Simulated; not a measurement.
**Y₂In: enthalpy against pressure**

Y₂In, P6_3/mmc, a = 5.327 Å, c = 6.653 Å. The structure is a COD entry; whether it is the stable form wasn't checked. The program: PBEsol, PAW, 420 eV, Γ-centred 12×12×6 mesh on 6 atoms, Gaussian smearing 0.10 eV; no spin polarisation. Cell and atoms are relaxed at each pressure, and no other structure is tried, so the rows at high pressure may lie past a change of phase. y is the enthalpy over the state at zero pressure; there V0 = 27.252 Å³/atom. The pressures are the targets, met within 0.03 GPa.

```
P (GPa) y (eV/atom)
   -3.0      -0.5247
    0.0       0.0000
    3.0       0.4983
    8.0            ?
   15.0       2.3102
   30.0       4.3133
   60.0       7.8102
```

Problem. Fit y = c1 P + c2 P² + c3 P³ to the other rows, say what c1 and c2 mean, and predict the missing value.

Solution. Least squares on the rows shown. y = 0.16817 P − 0.0010001 P² + 6.1135×10⁻⁶ P³. Since dH/dP = V, c1 is V0: 0.16817 eV/GPa × 160.2 = 26.941 Å³ against 27.252; c2 = −V0/(2B0) gives B0 = 84 GPa, where a Birch–Murnaghan fit to the volumes of the same runs (not shown) gives 58 GPa: a cubic over this range folds the higher terms into c2. Above P = −c2/(3 c3) = 55 GPa the cubic's slope, the volume, would rise with pressure, so the form fails there. At P = 8.0 the fit asked for gives 1.2845 eV/atom. The run gave 1.2834 eV/atom, so the fit is 0.0011 eV/atom too high, within the rms miss on the fitted rows (0.0064 eV/atom).

Timing: 7 of the runs behind this (inputs of 6 atoms) took 1.8 to 3 min of wall time each (median 2 min), on one thread of Arm Neoverse V1. Of these: PBEsol cell relaxation, 3 min. Launch command: `dft run input.yaml --threads 1 --pin off --max-ram 2560MiB --backend cpu --events-out ev --progress --plain --runs-dir out`. The hosts were shared with other jobs. The program was a development build.
